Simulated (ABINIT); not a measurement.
Write the native input for ABINIT 10.8.3 (patched build) that does the following.

```
Task                : single point
Functional          : PBEsol
Potentials or basis : JTH PAW PBE v2.0
Cutoff              : 1116 eV
k mesh              : 10 × 10 × 8
Occupations         : fermi-dirac, width 0.05 eV
Spin                : collinear spin, ferromagnetic start
Starting moments    : [0.0, 2.5] μB
Fine-grid cutoff    : 1714.32 eV
```

Crystal: NiPt.

```
Pt Ni
1.0
     2.70994    0.00000    0.00000
     0.00000    2.70994    0.00000
     0.00000    0.00000    3.57832
Pt Ni
1 1
Cartesian
  0.0000 0.0000 0.0000
  1.3550 1.3550 1.7892
```

The cell comes from a database or a generator and needn't be the stable form of this composition.

One way to write it, as run:

run.abi

```
# Pseudopotentials
pp_dirpath "./"
pseudos "Pt.GGA_PBE-JTH.xml, Ni.GGA_PBE-JTH.xml"

# Structure
acell 3*1.0 Angstrom
rprim
     2.7099397941     0.0000000000     0.0000000000
     0.0000000000     2.7099397941     0.0000000000
     0.0000000000     0.0000000000     3.5783200000
ntypat 2
znucl 78 28
natom 2
typat 1 2
xred
     0.0000000000     0.0000000000     0.0000000000
     0.5000000000     0.5000000000     0.5000000000

# Plane-wave basis
ecut 41.0
pawecutdg 63.0
pawxcdev 0

# k points
kptopt 1
ngkpt 10 10 8
nshiftk 1
shiftk 0.0 0.0 0.0

# Exchange and correlation
ixc -116133

# Bands and occupations
nband 19
occopt 3
tsmear 0.05 eV

# Spin
nsppol 2
spinat
     0.0000000000     0.0000000000     0.0000000000
     0.0000000000     0.0000000000     2.5000000000

# SCF cycle
nstep 100
tolvrs 1.0e-9

# Output
iomode 3
prtwf 0
prteig 0
prtebands 0
enunit 2
prtden 1
prtvha 1
prtvclmb 1
prtpot 1
```

Potentials or basis: JTH PAW PBE v2.0.

The run is started by

```console
$ abinit run.abi > log 2>&1
```

It gave:

```json
{"Pressure": "-4.2 GPa", "Band gap on the k mesh": "none (metal or under the smearing width)", "Net moment": "1.10 μB per cell", "Site moments": "Pt +0.37; Ni +0.77 μB", "Valence electrons inside the program's atomic spheres": "Pt 8.68; Ni 15.81"}
```

Caveat: the PAW data sets were made with another functional, which shifts forces and pressure a little.

Run time: 7.8 min on 1 thread of Arm Neoverse V2, with other jobs on the host, peak memory 0.35 GiB.
